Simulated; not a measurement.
Crystal: P2W.

```xyz
6
Lattice="1.5824 -5.5800 0.0000 1.5824 5.5800 0.0000 0.0000 0.0000 4.9732" Properties=species:S:1:pos:R:3 pbc="T T T"
W     1.5824    4.5405    2.4866
W     1.5824   -4.5405    0.0000
P     1.5824    2.2543    1.4935
P     1.5824   -2.2543    3.9801
P     1.5824    0.7823    3.0670
P     1.5824   -0.7823    0.5804
```

| Item | Value |
| --- | --- |
| Program | unnamed code |
| Task | relaxation of cell and atoms |
| Functional | LDA |
| Potentials or basis | built-in PAW |
| Cutoff | 420 eV (not typed: the program's choice for these potentials) |
| k mesh | 9 × 9 × 6 |
| Occupations | fermi-dirac, width 0.05 eV |
| Spin | no spin polarisation |

At the start: volume 14.64 Å³/atom.

**Question.** Where does the relaxation end?

**Answer.** It ends after 6 steps and the volume is 14.27 Å³/atom (-2.5 %); space group Cmc2_1 (No. 36, to 0.05 Å).

The path:
| step | energy change (eV) | largest force (eV/Å) | volume (Å³) |
| --- | --- | --- | --- |
| 1 | 0.0000 | 0.2418 | 87.83 |
| 2 | -0.0270 | 0.1589 | 84.37 |
| 3 | -0.0404 | 0.0280 | 85.64 |
| 4 | -0.0406 | 0.0116 | 85.61 |
| 5 | -0.0406 | 0.0065 | 85.59 |
| 6 | -0.0399 | 0.0064 | 85.59 |

Final structure:
```cif
data_structure
_symmetry_space_group_name_H-M 'P 1'
_symmetry_Int_Tables_number 1
_cell_length_a 5.7577
_cell_length_b 5.7577
_cell_length_c 4.9283
_cell_angle_alpha 90.000
_cell_angle_beta 90.000
_cell_angle_gamma 148.407
_cell_volume 85.59
loop_
_atom_site_label
_atom_site_type_symbol
_atom_site_fract_x
_atom_site_fract_y
_atom_site_fract_z
_atom_site_occupancy
W1 W 0.09324 0.90676 0.50018 1
W2 W 0.90676 0.09324 0.00018 1
P1 P 0.29705 0.70295 0.29932 1
P2 P 0.70295 0.29705 0.79932 1
P3 P 0.42995 0.57005 0.61750 1
P4 P 0.57005 0.42995 0.11750 1
```

Caveat: the plane-wave basis is chosen anew once the cell has moved, so the energies of steps on either side of that aren't comparable; the PAW data sets come from PBE, with cores solved anew for the run's functional, which leaves a small shift of forces and pressure.

The LDA cell relaxation behind this (6 atoms in its input) needed 2 min (wall time) on 2 threads of AMD EPYC 7R43 (Zen 3), with a peak memory of 0.53 GiB. Launch command: `dft run input.yaml --threads 2 --pin off --max-ram 5632MiB --backend cpu --events-out ev --progress --plain --runs-dir out`. The host was shared, and the program was a development build.
